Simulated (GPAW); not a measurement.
Crystal: GaN.

```xyz
2
Lattice="0.0000 2.2535 2.2535 2.2535 0.0000 2.2535 2.2535 2.2535 0.0000" Properties=species:S:1:pos:R:3 pbc="T T T"
Ga    0.0000    0.0000    0.0000
N     1.1268    1.1268    1.1268
```

The cell is a database's computed one.

* Program: GPAW 26.7.0
* Task: relaxation of cell and atoms
* Functional: PBEsol
* Dispersion: D3
* Potentials or basis: PAW data sets generated in the run's folder for this functional
* Cutoff: 800 eV
* Basis: pw
* k mesh: 10 × 10 × 10
* Occupations: fermi-dirac, width 0.05 eV
* Spin: no spin polarisation

At the start: pressure 4.1 GPa; volume 11.44 Å³/atom.

Task: Where does the relaxation end?

Result: Over 3 steps the energy falls by 3.6 meV/atom and the volume is 11.66 Å³/atom (+1.9 %); space group F-43m (No. 216, to 0.05 Å).

Step by step:
| step | energy change (eV) | largest force (eV/Å) | pressure (GPa) | volume (Å³) |
| --- | --- | --- | --- | --- |
| 1 | 0.0000 | 0.0000 | 4.07 | 22.89 |
| 2 | -0.0036 | 0.0000 | 2.68 | 23.03 |
| 3 | -0.0071 | 0.0000 | 0.07 | 23.31 |

Final structure:
```cif
data_structure
_symmetry_space_group_name_H-M 'P 1'
_symmetry_Int_Tables_number 1
_cell_length_a 3.2066
_cell_length_b 3.2066
_cell_length_c 3.2066
_cell_angle_alpha 60.000
_cell_angle_beta 60.000
_cell_angle_gamma 60.000
_cell_volume 23.31
loop_
_atom_site_label
_atom_site_type_symbol
_atom_site_fract_x
_atom_site_fract_y
_atom_site_fract_z
_atom_site_occupancy
Ga1 Ga 0.00000 0.00000 0.00000 1
N1 N 0.25000 0.25000 0.25000 1
```

Caveat: the data sets keep Ga 3d, Li 1s and Be 1s frozen, and some such compounds lay over 1.5 % in volume off other programs; the real-space grid changes only in steps as the cell moves.

Time and hardware: the PBEsol+D3 cell relaxation behind this (2 atoms in its input) took 40 s of wall time on one thread of Arm Neoverse V1. The host was shared with other jobs.
